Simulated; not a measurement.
**Calculated with an electronic-structure code: EuCuO₂, relaxation**

input.yaml:

```yaml
crystal:
  lattice:
    - [1.842986, 3.192144, 0.0]
    - [-1.842986, 3.192144, 0.0]
    - [0.0, -2.128096, 5.777737]
  atoms:
    - { symbol: Cu, position: [0.0, 0.0, 0.0], spin: 1, spin_axis: [0.0, -0.34563, 0.93837] }
    - { symbol: Eu, position: [0.5, 0.5, 0.5], spin: -7, spin_axis: [0.0, -0.34563, 0.93837] }
    - { symbol: O, position: [0.108, 0.108, 0.324] }
    - { symbol: O, position: [0.892, 0.892, 0.676] }
kpoints:
  mp_grid: { grid: [6, 6, 6], shift: [0, 0, 0] }
magnetization:
  noncollinear: true
  spin_orbit: true
scf:
  occupations: { method: gaussian, width: 0.1089 }
  lower_state_search: "off"
hamiltonian:
  pseudopotentials: { kind: paw_fr }
  xc: pbe
  hubbard:
    projectors: all-electron-ortho-atomic
    sites:
      - { species: Cu, l: d, u_eff: 3.63 }
      - { species: Eu, l: f, u_eff: 6.12 }
basis:
  ecutwfc: 420
  fft_grid_basis: typed
relax:
  max_steps: 40
  f_tol: 0.03
output:
  forces: true
  stress: true
  eigenvalues: true
  bader: true
  populations: true
  elf: true
  write_potential: true
  volumetric_format: npy
  dos:
    e_range: [-12, 8]
    de: 0.05
    projected: { site_lists: { Cu: [Cu], Eu: [Eu], O: [O] } }
    method: { smearing: { sigma: 0.1, scheme: gaussian } }
checkpoint:
  read: saved_state
```

Launch command:

```bash
dft run input.yaml --threads 2 --pin off --max-ram 2560MiB --backend cpu --events-out ev --progress --plain --runs-dir out
```

Origin of the cell: a database entry, scaled a little.

The saved state is a converged single point of the same cell, with its larger moments on Eu2 (non-collinear).

Steps:

| step | ΔF (meV/atom) | max force component (eV/Å) | SCF iterations | step was |
| --- | --- | --- | --- | --- |
| 1 | 0.0 | 0.393 | 16 | accepted |
| 2 | -1.5 | 0.179 | 6 | accepted |
| 3 | -1.9 | 0.002 | 5 | accepted |
| 4 | -1.9 | 0.002 | 8 | accepted |

The starting structure.

Space group R-3m (No. 166); the run's cell has a = 3.686 Å, b = 3.686 Å, c = 6.157 Å, α = 107.42°, β = 107.42°, γ = 60.00°. Shortest distances: Cu–O 1.87 Å, Eu–O 2.36 Å, O–O 2.94 Å, Cu–Eu 3.59 Å.

After:

Space group R-3m (No. 166); the run's cell has a = 3.686 Å, b = 3.686 Å, c = 6.157 Å, α = 107.42°, β = 107.42°, γ = 60.00°. Shortest distances: Cu–O 1.85 Å, Eu–O 2.37 Å, O–O 2.97 Å, Cu–Eu 3.59 Å.

```yaml
crystal:
  lattice:
    - [1.84299, 3.19214, 0.00000]
    - [-1.84299, 3.19214, 0.00000]
    - [0.00000, -2.12810, 5.77774]
  atoms:
    - { symbol: Cu, position: [0.00000, 0.00000, 0.00000] }
    - { symbol: Eu, position: [0.50000, 0.50000, 0.50000] }
    - { symbol: O, position: [0.10689, 0.10689, 0.32068] }
    - { symbol: O, position: [0.89311, 0.89311, 0.67932] }
```

```
Free energy lowered by  : 1.9 meV/atom
Final pressure          : -1.91 GPa
Relaxation steps listed : 4
Total moment            : 5.95 μB
```

Caveats: the SCF threshold is looser than advised for a stress; the magnetic state was chosen at the start cell and may not be the lowest after relaxing; the relaxation held the start's symmetry, so the end may be a saddle point.

The run took 11 min on 2 threads of Arm Neoverse N1 (shared host), peak memory 1.3 GiB, from a saved density.
